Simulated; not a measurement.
The system is CO2.

```xyz
6
Lattice="-1.9747 1.9747 3.0141 1.9747 -1.9747 3.0141 1.9747 1.9747 -3.0141" Properties=species:S:1:pos:R:3 pbc="T T T"
O     1.3223    0.9874    3.7676
O     0.6525    0.9874    0.7535
O     2.9621    0.6525   -0.7535
O    -0.9874    1.3223    2.2605
C     0.0000    0.0000    0.0000
C     0.0000    1.9747    1.5070
```

The cell comes from a database or a generator and needn't be the stable form of this composition.

Base run:

```yaml
Program: an electronic-structure code
Functional: PBEsol
Potentials_or_basis: all-electron LAPW, scalar-relativistic
Cutoff: 556 eV (chosen from the basis error)
Basis_error_allowed: 0.002 eV/atom
k_mesh: 9 × 9 × 9
Occupations: fermi-dirac, width 0.05 eV
Spin: no spin polarisation
```

Its results: band gap on the k mesh 7.58 eV, indirect (least direct gap 8.04 eV); pressure -6.3 GPa; largest force 0.192 eV/Å.

Task: The run is repeated on the same cell with these changes: functional from PBEsol to r2SCAN. What comes out?

Result: Band gap on the k mesh 8.49 eV, indirect (least direct gap 8.90 eV); pressure -7.8 GPa; largest force 0.259 eV/Å.

r2SCAN gives the wider gap, since meta-GGAs in the generalised Kohn-Sham scheme recover part of the derivative discontinuity.

Wall times with 6 atoms in the input: PBEsol band structure, 63 s; r2SCAN band structure, 75 s. They ran on 4 threads of Intel Xeon at 2.5 GHz (Skylake/Cascade Lake). This isn't a like-for-like benchmark. The hosts were shared, so the times are rough. The program was a development build.
